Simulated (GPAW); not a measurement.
# Sn2Ir (Fm-3m) in GPAW: further runs, part 2 of 3

GPAW 26.7.0. The steps go on from the part before.

### Step 3. Optical spectrum, AM05

The input, run.py:

```python
from ase import Atoms
from ase.dft.bandgap import bandgap
from ase.io import write
from gpaw import GPAW, PW, setup_paths
from gpaw.response.df import DielectricFunction

setup_paths.insert(0, '.')

atoms = Atoms(['Ir', 'Sn', 'Sn'],
              cell=[[0.0, 3.169, 3.169],
                    [3.169, 0.0, 3.169],
                    [3.169, 3.169, 0.0]],
              scaled_positions=[[0.0, 0.0, 0.0],
                                [0.75, 0.75, 0.75],
                                [0.25, 0.25, 0.25]],
              pbc=True)

calc = GPAW(mode=PW(400),
            xc='AM05',
            kpts={'size': (6, 6, 6), 'gamma': True},
            occupations={'name': 'fermi-dirac', 'width': 0.05},
            nbands=36,
            convergence={'density': 1e-06},
            maxiter=150,
            txt='gpaw.txt')
atoms.calc = calc
energy = atoms.get_potential_energy()
calc.write('gs.gpw')
write('result.traj', atoms)
print(f'Energy: {energy:.6f} eV')
print('Fermi level:', round(calc.get_fermi_level(), 4), 'eV')
print(f'Gap: {bandgap(calc)[0]:.4f} eV, direct: {bandgap(calc, direct=True)[0]:.4f} eV')

dense = calc.fixed_density(kpts={'size': (14, 14, 14), 'gamma': True},
                           nbands=58, convergence={'bands': 52, 'eigenstates': 1e-7},
                           update_fermi_level=True, txt='dense.txt')
dense.write('dense.gpw', mode='all')

df = DielectricFunction('dense.gpw', frequencies={'type': 'nonlinear', 'domega0': 0.05, 'omega2': 10},
                        eta=0.1, ecut=50, nbands=52, rate='eta', txt='df.txt')
for direction in ['x']:
    df.get_dielectric_function(xc='RPA', direction=direction, filename=f'df_{direction}.csv')
```

Potentials or basis: PAW data sets generated in the run's folder for this functional, pw.

Started as:

```bash
gpaw-setup -f AM05 Ir Sn
OMP_NUM_THREADS=1 python run.py
```

gpaw.txt:

```text
__  _  _
 | _ |_)|_||  |
 |__||  | ||/\| - 26.7.0

Input parameters:
  mode=PW(ecut=400.0),
  convergence={'density': 1e-06},
  kpts=MonkhorstPack(size=(6, 6, 6), gamma=True),
  maxiter=150,
  nbands=36,
  occupations=Occupations(name='fermi-dirac', width=0.05),
  xc=XC(name='AM05')

Diagonalizing LCAO Hamiltonian
Converting LCAO to pw mode

                      Sn

            Sn

       Ir

Atoms  # Å, Bohr magnetons
|   | symbol |        x |        y |        z |    initial magnetic moments |
|---|--------|----------|----------|----------|-----------------------------|
| 0 |     Ir | 0.000000 | 0.000000 | 0.000000 | ( 0.0000,  0.0000,  0.0000) |
| 1 |     Sn | 4.753500 | 4.753500 | 4.753500 | ( 0.0000,  0.0000,  0.0000) |
| 2 |     Sn | 1.584500 | 1.584500 | 1.584500 | ( 0.0000,  0.0000,  0.0000) |

Unit cell  # Å
| periodic |        x |        y |        z |  lengths |    angles |
|----------|----------|----------|----------|----------|-----------|
|      yes | 0.000000 | 3.169000 | 3.169000 | 4.481643 | 60.000000 |
|      yes | 3.169000 | 0.000000 | 3.169000 | 4.481643 | 60.000000 |
|      yes | 3.169000 | 3.169000 | 0.000000 | 4.481643 | 60.000000 |

Number of symmetries: 48
Symmetry operations  # r_c * U_cc + t_c -> r_c
|    | kind |            matrix            |
|----|------|------------------------------|
|  0 |  σ   |  1, 0, 0,  1, 0,-1,  1,-1, 0 |
|  1 |  C2  |  1, 0, 0,  1,-1, 0,  1, 0,-1 |
|  2 |  E   |  1, 0, 0,  0, 1, 0,  0, 0, 1 |
|  3 |  σ   |  1, 0, 0,  0, 0, 1,  0, 1, 0 |
|  4 |  C4  |  1, 0,-1,  1, 0, 0,  1,-1, 0 |
|  5 |  S6  |  1, 0,-1,  1,-1, 0,  1, 0, 0 |
|  6 |  σ   |  1, 0,-1,  0, 1,-1,  0, 0,-1 |
|  7 |  C3  |  1, 0,-1,  0, 0,-1,  0, 1,-1 |
|  8 |  S6  |  1,-1, 0,  1, 0, 0,  1, 0,-1 |
|  9 |  C4  |  1,-1, 0,  1, 0,-1,  1, 0, 0 |
| 10 |  C3  |  1,-1, 0,  0,-1, 1,  0,-1, 0 |
| 11 |  σ   |  1,-1, 0,  0,-1, 0,  0,-1, 1 |
| 12 |  σ   |  0, 1, 0,  1, 0, 0,  0, 0, 1 |
| 13 |  C4  |  0, 1, 0,  0, 1,-1, -1, 1, 0 |
| 14 |  C3  |  0, 1, 0,  0, 0, 1,  1, 0, 0 |
| 15 |  S6  |  0, 1, 0, -1, 1, 0,  0, 1,-1 |
| 16 |  C2  |  0, 1,-1,  1, 0,-1,  0, 0,-1 |
| 17 |  σ   |  0, 1,-1,  0, 1, 0, -1, 1, 0 |
| 18 |  S4  |  0, 1,-1,  0, 0,-1,  1, 0,-1 |
| 19 |  C4  |  0, 1,-1, -1, 1, 0,  0, 1, 0 |
| 20 |  C3  |  0, 0, 1,  1, 0, 0,  0, 1, 0 |
| 21 |  σ   |  0, 0, 1,  0, 1, 0,  1, 0, 0 |
| 22 |  S6  |  0, 0, 1,  0,-1, 1, -1, 0, 1 |
| 23 |  C4  |  0, 0, 1, -1, 0, 1,  0,-1, 1 |
| 24 |  S4  |  0, 0,-1,  1, 0,-1,  0, 1,-1 |
| 25 |  C3  |  0, 0,-1,  0, 1,-1,  1, 0,-1 |
| 26 |  C2  |  0, 0,-1,  0,-1, 0, -1, 0, 0 |
| 27 |  S6  |  0, 0,-1, -1, 0, 0,  0,-1, 0 |
| 28 |  S4  |  0,-1, 1,  1,-1, 0,  0,-1, 0 |
| 29 |  C4  |  0,-1, 1,  0, 0, 1, -1, 0, 1 |
| 30 |  C2  |  0,-1, 1,  0,-1, 0,  1,-1, 0 |
| 31 |  σ   |  0,-1, 1, -1, 0, 1,  0, 0, 1 |
| 32 |  C3  |  0,-1, 0,  1,-1, 0,  0,-1, 1 |
| 33 |  S6  |  0,-1, 0,  0, 0,-1, -1, 0, 0 |
| 34 |  S4  |  0,-1, 0,  0,-1, 1,  1,-1, 0 |
| 35 |  C2  |  0,-1, 0, -1, 0, 0,  0, 0,-1 |
| 36 |  C2  | -1, 1, 0,  0, 1, 0,  0, 1,-1 |
| 37 |  S6  | -1, 1, 0,  0, 1,-1,  0, 1, 0 |
| 38 |  S4  | -1, 1, 0, -1, 0, 1, -1, 0, 0 |
| 39 |  C3  | -1, 1, 0, -1, 0, 0, -1, 0, 1 |
| 40 |  S6  | -1, 0, 1,  0, 0, 1,  0,-1, 1 |
| 41 |  C2  | -1, 0, 1,  0,-1, 1,  0, 0, 1 |
| 42 |  C3  | -1, 0, 1, -1, 1, 0, -1, 0, 0 |
| 43 |  S4  | -1, 0, 1, -1, 0, 0, -1, 1, 0 |
| 44 |  C2  | -1, 0, 0,  0, 0,-1,  0,-1, 0 |
| 45 |  i   | -1, 0, 0,  0,-1, 0,  0, 0,-1 |
| 46 |  σ   | -1, 0, 0, -1, 1, 0, -1, 0, 1 |
| 47 |  C2  | -1, 0, 0, -1, 0, 1, -1, 1, 0 |

BZ-sampling:
  Number of BZ points: 216
  Number of IBZ points: 16

  Monkhorst-Pack size: [6, 6, 6]
  Monkhorst-Pack shift: [0.08333333333333333, 0.08333333333333333, 0.08333333333333333]

K-points  # in reciprocal-cell coordinates
|     |                                coordinates |     weight |
|-----|--------------------------------------------|------------|
|   0 | (  0.00000000,   0.00000000,   0.00000000) | 0.00462963 |
|   1 | (  0.16666667,   0.16666667,   0.00000000) | 0.02777778 |
|   2 | (  0.16666667,   0.16666667,   0.16666667) | 0.03703704 |
|   3 | (  0.33333333,   0.16666667,   0.16666667) | 0.05555556 |
|   4 | (  0.33333333,   0.33333333,  -0.33333333) | 0.05555556 |
|   5 | (  0.33333333,   0.33333333,   0.00000000) | 0.02777778 |
|   6 | (  0.33333333,   0.33333333,   0.16666667) | 0.11111111 |
|   7 | (  0.33333333,   0.33333333,   0.33333333) | 0.03703704 |
|   8 | (  0.50000000,   0.33333333,  -0.33333333) | 0.11111111 |
|   9 | (  0.50000000,   0.33333333,  -0.16666667) | 0.05555556 |
| ... |                                            |            |
|  15 | (  0.50000000,   0.50000000,   0.50000000) | 0.01851852 |

Plane wave coefficients: 1173
Cutoff: 400.0 eV

Spin-components: 1 (collinear spins)
Bands:           36
Projectors:      18
Spin-degeneracy: 2
Datatype:        complex128

Parallelization:
  kpt:    1
  domain: 1
  band:   1

Density:
  Valence electrons: 43.0
  Components: 1
  Grid points: [21 21 21]
  Charge: 0.0  # |e|

Potential:
  Grid points: [21 21 21]

species:
  Ir:
    name:    Iridium
    Z:       77.0
    valence: 15
    core:    62
    charge:  0.0  # [|e|]
    compensation charges:
      type: gauss
      rc: 0.40  # [Å]
      lmax: 2
    cutoffs:
      filter: 2.40  # [Å]
      core: 2.36  # [Å]
    projectors
    | kind |    occ | energy [eV] | rcut [Å] |
    |------|--------|-------------|----------|
    |   6s |  2.000 |      -6.289 |    1.296 |
    |   5p |  6.000 |     -54.748 |    1.328 |
    |   6p |  0.000 |      -1.143 |    1.328 |
    |   5d |  7.000 |      -7.169 |    1.286 |
    |    s |        |      20.923 |    1.296 |
    |    d |        |      20.042 |    1.286 |

    Using partial waves for Ir as LCAO basis

  Sn:
    name:    Tin
    Z:       50.0
    valence: 14
    core:    36
    charge:  0.0  # [|e|]
    compensation charges:
      type: gauss
      rc: 0.38  # [Å]
      lmax: 2
    cutoffs:
      filter: 2.23  # [Å]
      core: 2.35  # [Å]
    projectors
    | kind |    occ | energy [eV] | rcut [Å] |
    |------|--------|-------------|----------|
    |   5s |  2.000 |     -10.541 |    1.201 |
    |   5p |  2.000 |      -3.657 |    1.270 |
    |   4d | 10.000 |     -25.801 |    1.185 |
    |    s |        |      16.670 |    1.201 |
    |    p |        |      23.554 |    1.270 |
    |    d |        |       1.410 |    1.185 |

    Using partial waves for Sn as LCAO basis

Reference energy: -819966.517787  # eV

eigensolver:
  PPCG
  Converge bands: occupied
  niter=2

density mixing:
  MSR1-Mixer
  Pratt-step length: 0.05
  Maximum mixing coefficient: 0.75
  Old densities: 10
  SVD Regularization: 0.005
  Good broyden scale: 1.0
  Trust region scale: 1.0
  Backstep threshold: 4.0
  History deletion threshold: 6.0
  Fourier metric: weight=20.0, sigma=0.015

occupation numbers:
  Fermi-Dirac:
    width: 0.0500  # eV

poisson solver:
  ecut: 3200.0  # eV

xc functional:
  name: AM05 with 2 nearest neighbor stencil

convergence criteria:
- Maximum integral of absolute [dens]ity change: 1e-06 electrons / valence electron
- Maximum [total energy] change in last 3 cyles: 0.0005 eV / valence electron
- Maximum integral of absolute [eigenst]ate change: 4e-08 eV^2 / valence electron
maximum number of iterations: 150

SCF iterations
|iter     | |      energy | eigst |  dens |
|---------|-|-------------|-------|-------|
|iter:   1| |  -19.737670 | +0.14 |       |
|iter:   2| |  -19.559028 | -1.78 | -1.27 |
|iter:   3| |  -19.106897 | -2.12 | -1.34 |
|iter:   4| |  -19.063733 | -3.07 | -1.64 |
|iter:   5| |  -19.065396 | -3.14 | -1.93 |
|iter:   6| |  -19.067371c| -4.21 | -2.53 |
|iter:   7| |  -19.067707c| -4.83 | -3.00 |
|iter:   8| |  -19.067722c| -6.44 | -3.83 |
|iter:   9| |  -19.067724c| -7.75c| -4.49 |
|iter:  10| |  -19.067725c| -7.54c| -4.97 |
|iter:  11| |  -19.067725c| -8.44c| -5.94 |
|iter:  12| |  -19.067725c| -9.03c| -6.19c|

Converged in 12 steps
Energy contributions relative to reference atoms: (reference = -819966.517787)

Energy contributions:
  Kinetic:          22.892691
  Coulomb:         -18.980326
  Zero:             -0.154128
  External:          0.000000
  Xc:              -22.818050
  Entropy:          -0.015822
  Spinorbit:         0.000000
  ----------------------------
  Free energy:     -19.075636
  Extrapolated:    -19.067725

dipole moment: (-22.824164, -22.824164, -22.824164)  # |e|*Ang

Fermi level: 9.181
Eigenvalues  # (at kpt = [0.000, 0.000, 0.000])
| band index |      eig [eV] | occ [0-2] |
|------------|---------------|-----------|
|          0 |       -39.404 |     2.000 |
|        ... |               |           |
|         12 |       -11.875 |     2.000 |
|         13 |        -2.394 |     2.000 |
|         14 |         4.750 |     2.000 |
|         15 |         4.750 |     2.000 |
|         16 |         4.750 |     2.000 |
|         17 |         6.983 |     2.000 |
[... 8 lines left out ...]
|         26 |        13.737 |     0.000 |
|         27 |        13.737 |     0.000 |
|        ... |               |           |
|         35 |        26.247 |     0.000 |

No gap
No difference between direct/indirect transitions
# Writing to gs.gpw (mode='')
```

It took 4.5 min on 1 thread of Arm Neoverse V1, shared host; peak memory 0.5 GiB.

Results:

```yaml
Free_energy: -19.0756 eV
Band_gap_on_the_k_mesh: none (metal or under the smearing width)
```

Dielectric function (mean over the directions given):
```csv
energy (eV),real part,imaginary part
0.41,-138.23,102.54
0.77,-28.56,29.38
1.26,-9.40,21.54
1.77,-1.74,14.34
2.30,0.41,12.65
2.79,1.42,11.94
3.17,-0.18,10.69
3.69,-0.20,8.52
4.16,2.52,8.86
4.65,3.60,9.15
5.16,3.35,14.36
5.68,-6.11,11.69
6.07,-4.94,9.17
6.55,-4.59,5.81
7.04,-3.95,5.14
7.55,-3.76,4.02
8.07,-3.30,3.31
8.43,-3.13,2.33
8.89,-2.44,2.20
9.47,-2.14,1.97
9.96,-1.76,1.72
10.46,-1.64,1.44
10.88,-1.43,1.31
11.31,-1.24,0.98
11.85,-1.01,0.91
12.30,-0.79,0.88
12.77,-0.72,0.89
13.36,-0.58,0.75
13.72,-0.46,0.77
14.22,-0.48,0.74
14.73,-0.41,0.62
15.26,-0.29,0.52
15.80,-0.18,0.49
16.36,-0.12,0.43
16.78,-0.08,0.43
17.36,-0.02,0.32
17.96,0.11,0.31
18.58,0.17,0.26
19.22,0.25,0.24
19.87,0.34,0.21
```

Caveat: the intraband term hangs on this k mesh; the long-wavelength limit can be off by several per cent where d states take part; independent-particle spectra lack excitons.

### Step 4. Optical spectrum, RPBE

Changes to run.py since step 3:

```diff
@@ -3,6 +3,4 @@
 from ase.io import write
-from gpaw import GPAW, PW, setup_paths
+from gpaw import GPAW, PW
 from gpaw.response.df import DielectricFunction
-
-setup_paths.insert(0, '.')
 
@@ -18,3 +16,3 @@
 calc = GPAW(mode=PW(400),
-            xc='AM05',
+            xc='RPBE',
             kpts={'size': (6, 6, 6), 'gamma': True},
```

Potentials or basis: the program's PAW data sets (release 1.2.1) made for this functional, pw.

Started as:

```bash
OMP_NUM_THREADS=1 python run.py
```

gpaw.txt:

```text
__  _  _
 | _ |_)|_||  |
 |__||  | ||/\| - 26.7.0

Input parameters:
  mode=PW(ecut=400.0),
  convergence={'density': 1e-06},
  kpts=MonkhorstPack(size=(6, 6, 6), gamma=True),
  maxiter=150,
  nbands=36,
  occupations=Occupations(name='fermi-dirac', width=0.05),
  xc=XC(name='RPBE')

Diagonalizing LCAO Hamiltonian
Converting LCAO to pw mode

                      Sn

            Sn

       Ir

Atoms  # Å, Bohr magnetons
|   | symbol |        x |        y |        z |    initial magnetic moments |
|---|--------|----------|----------|----------|-----------------------------|
| 0 |     Ir | 0.000000 | 0.000000 | 0.000000 | ( 0.0000,  0.0000,  0.0000) |
| 1 |     Sn | 4.753500 | 4.753500 | 4.753500 | ( 0.0000,  0.0000,  0.0000) |
| 2 |     Sn | 1.584500 | 1.584500 | 1.584500 | ( 0.0000,  0.0000,  0.0000) |

Unit cell  # Å
| periodic |        x |        y |        z |  lengths |    angles |
|----------|----------|----------|----------|----------|-----------|
|      yes | 0.000000 | 3.169000 | 3.169000 | 4.481643 | 60.000000 |
|      yes | 3.169000 | 0.000000 | 3.169000 | 4.481643 | 60.000000 |
|      yes | 3.169000 | 3.169000 | 0.000000 | 4.481643 | 60.000000 |

Number of symmetries: 48
Symmetry operations  # r_c * U_cc + t_c -> r_c
|    | kind |            matrix            |
|----|------|------------------------------|
|  0 |  σ   |  1, 0, 0,  1, 0,-1,  1,-1, 0 |
|  1 |  C2  |  1, 0, 0,  1,-1, 0,  1, 0,-1 |
|  2 |  E   |  1, 0, 0,  0, 1, 0,  0, 0, 1 |
|  3 |  σ   |  1, 0, 0,  0, 0, 1,  0, 1, 0 |
|  4 |  C4  |  1, 0,-1,  1, 0, 0,  1,-1, 0 |
|  5 |  S6  |  1, 0,-1,  1,-1, 0,  1, 0, 0 |
|  6 |  σ   |  1, 0,-1,  0, 1,-1,  0, 0,-1 |
|  7 |  C3  |  1, 0,-1,  0, 0,-1,  0, 1,-1 |
|  8 |  S6  |  1,-1, 0,  1, 0, 0,  1, 0,-1 |
|  9 |  C4  |  1,-1, 0,  1, 0,-1,  1, 0, 0 |
| 10 |  C3  |  1,-1, 0,  0,-1, 1,  0,-1, 0 |
| 11 |  σ   |  1,-1, 0,  0,-1, 0,  0,-1, 1 |
| 12 |  σ   |  0, 1, 0,  1, 0, 0,  0, 0, 1 |
| 13 |  C4  |  0, 1, 0,  0, 1,-1, -1, 1, 0 |
| 14 |  C3  |  0, 1, 0,  0, 0, 1,  1, 0, 0 |
| 15 |  S6  |  0, 1, 0, -1, 1, 0,  0, 1,-1 |
| 16 |  C2  |  0, 1,-1,  1, 0,-1,  0, 0,-1 |
| 17 |  σ   |  0, 1,-1,  0, 1, 0, -1, 1, 0 |
| 18 |  S4  |  0, 1,-1,  0, 0,-1,  1, 0,-1 |
| 19 |  C4  |  0, 1,-1, -1, 1, 0,  0, 1, 0 |
| 20 |  C3  |  0, 0, 1,  1, 0, 0,  0, 1, 0 |
| 21 |  σ   |  0, 0, 1,  0, 1, 0,  1, 0, 0 |
| 22 |  S6  |  0, 0, 1,  0,-1, 1, -1, 0, 1 |
| 23 |  C4  |  0, 0, 1, -1, 0, 1,  0,-1, 1 |
| 24 |  S4  |  0, 0,-1,  1, 0,-1,  0, 1,-1 |
| 25 |  C3  |  0, 0,-1,  0, 1,-1,  1, 0,-1 |
| 26 |  C2  |  0, 0,-1,  0,-1, 0, -1, 0, 0 |
| 27 |  S6  |  0, 0,-1, -1, 0, 0,  0,-1, 0 |
| 28 |  S4  |  0,-1, 1,  1,-1, 0,  0,-1, 0 |
| 29 |  C4  |  0,-1, 1,  0, 0, 1, -1, 0, 1 |
[... 96 lines left out ...]
    charge:  0.0  # [|e|]
    compensation charges:
      type: gauss
      rc: 0.38  # [Å]
      lmax: 2
    cutoffs:
      filter: 2.23  # [Å]
      core: 2.35  # [Å]
    projectors
    | kind |    occ | energy [eV] | rcut [Å] |
    |------|--------|-------------|----------|
    |   5s |  2.000 |     -10.465 |    1.201 |
    |   5p |  2.000 |      -3.644 |    1.270 |
    |   4d | 10.000 |     -25.852 |    1.185 |
    |    s |        |      16.747 |    1.201 |
    |    p |        |      23.567 |    1.270 |
    |    d |        |       1.359 |    1.185 |

    Using partial waves for Sn as LCAO basis

Reference energy: -820538.098643  # eV

eigensolver:
  PPCG
  Converge bands: occupied
  niter=2

density mixing:
  MSR1-Mixer
  Pratt-step length: 0.05
  Maximum mixing coefficient: 0.75
  Old densities: 10
  SVD Regularization: 0.005
  Good broyden scale: 1.0
  Trust region scale: 1.0
  Backstep threshold: 4.0
  History deletion threshold: 6.0
  Fourier metric: weight=20.0, sigma=0.015

occupation numbers:
  Fermi-Dirac:
    width: 0.0500  # eV

poisson solver:
  ecut: 3200.0  # eV

xc functional:
  name: RPBE with 2 nearest neighbor stencil

convergence criteria:
- Maximum integral of absolute [dens]ity change: 1e-06 electrons / valence electron
- Maximum [total energy] change in last 3 cyles: 0.0005 eV / valence electron
- Maximum integral of absolute [eigenst]ate change: 4e-08 eV^2 / valence electron
maximum number of iterations: 150

SCF iterations
|iter     | |      energy | eigst |  dens |
|---------|-|-------------|-------|-------|
|iter:   1| |  -17.255883 | +0.15 |       |
|iter:   2| |  -17.065875 | -1.77 | -1.27 |
|iter:   3| |  -16.616520 | -2.08 | -1.33 |
|iter:   4| |  -16.591434 | -3.06 | -1.64 |
|iter:   5| |  -16.599891 | -3.01 | -1.90 |
|iter:   6| |  -16.602273c| -4.17 | -2.53 |
|iter:   7| |  -16.602885c| -4.59 | -2.93 |
|iter:   8| |  -16.602910c| -6.19 | -3.78 |
|iter:   9| |  -16.602914c| -7.42c| -4.42 |
|iter:  10| |  -16.602915c| -8.00c| -4.85 |
|iter:  11| |  -16.602915c| -8.79c| -5.66 |
|iter:  12| |  -16.602915c| -9.12c| -6.03c|

Converged in 12 steps
Energy contributions relative to reference atoms: (reference = -820538.098643)

Energy contributions:
  Kinetic:          31.327332
  Coulomb:         -26.490203
  Zero:             -0.128961
  External:          0.000000
  Xc:              -21.303511
  Entropy:          -0.015146
  Spinorbit:         0.000000
  ----------------------------
  Free energy:     -16.610487
  Extrapolated:    -16.602915

dipole moment: (-22.786112, -22.786112, -22.786112)  # |e|*Ang

Fermi level: 9.455
Eigenvalues  # (at kpt = [0.000, 0.000, 0.000])
| band index |      eig [eV] | occ [0-2] |
|------------|---------------|-----------|
|          0 |       -39.137 |     2.000 |
|        ... |               |           |
|         12 |       -11.752 |     2.000 |
|         13 |        -2.097 |     2.000 |
|         14 |         5.017 |     2.000 |
|         15 |         5.017 |     2.000 |
|         16 |         5.017 |     2.000 |
|         17 |         7.230 |     2.000 |
[... 8 lines left out ...]
|         26 |        14.003 |     0.000 |
|         27 |        14.003 |     0.000 |
|        ... |               |           |
|         35 |        26.506 |     0.000 |

No gap
No difference between direct/indirect transitions
# Writing to gs.gpw (mode='')
```

stdout:

```text
Energy: -16.602915 eV
Fermi level: 9.4552 eV
Gap: 0.0000 eV, direct: 0.0000 eV
```

df.txt:

```text
NonLinearFrequencyDescriptor(from 0.000 to 79.160 eV, 371 points)
NonLinearFrequencyDescriptor(from 0.000 to 79.160 eV, 371 points)

Calculating chi0 body with:
    Ground state adapter containing:
    Number of spins: 1
    Number of kpoints: 2744
    Number of irreducible kpoints: 104
    Number of completely occupied states: 19
    Number of partially occupied states: 23

    Linear response parametrization:
    q_c: [0.0, 0.0, 0.0]
[... 42 lines left out ...]
    Ground state adapter containing:
    Number of spins: 1
    Number of kpoints: 2744
    Number of irreducible kpoints: 104
    Number of completely occupied states: 19
    Number of partially occupied states: 23

Symmetries of q_c:
    Direct symmetries (Uq -> q): 48
    Indirect symmetries (TUq -> q): 0
In total 48 allowed symmetries.

Integral kind: intraband
Plasma frequency:
[[5.41-0.j 0.  +0.j 0.  -0.j]
 [0.  +0.j 5.41-0.j 0.  +0.j]
 [0.  -0.j 0.  +0.j 5.41-0.j]]

Finished calculating chi0
```

It took 4.3 min on 1 thread of Arm Neoverse V1, shared host; peak memory 0.5 GiB.

What came out:

```
Free energy            : -16.6105 eV
Band gap on the k mesh : none (metal or under the smearing width)
```

Dielectric function (mean over the directions given):
```tsv
energy (eV)	real part	imaginary part
0.51	-98.79	68.63
1.15	-18.12	23.23
1.77	-2.90	14.03
2.42	-0.19	11.94
3.04	-0.24	12.12
3.69	-0.42	9.06
4.30	2.21	8.95
4.94	3.71	10.85
5.53	-3.83	14.88
6.15	-5.36	8.89
6.87	-4.16	5.57
7.55	-3.84	4.03
8.16	-3.41	3.26
8.80	-2.51	2.24
9.47	-2.16	1.97
10.06	-1.83	1.72
10.67	-1.57	1.38
11.31	-1.29	1.01
11.96	-0.98	0.92
12.53	-0.75	0.92
13.36	-0.62	0.74
13.97	-0.48	0.80
14.61	-0.46	0.64
15.26	-0.31	0.52
15.94	-0.17	0.48
16.64	-0.10	0.44
17.36	-0.04	0.33
18.12	0.10	0.31
18.90	0.20	0.25
19.87	0.32	0.21
```

Caveat: the intraband term hangs on this k mesh; the long-wavelength limit can be off by several per cent where d states take part; independent-particle spectra lack excitons. The run has no spin-orbit coupling, so splittings on Ir are missing.

(Part 2 of 3 ends here.)
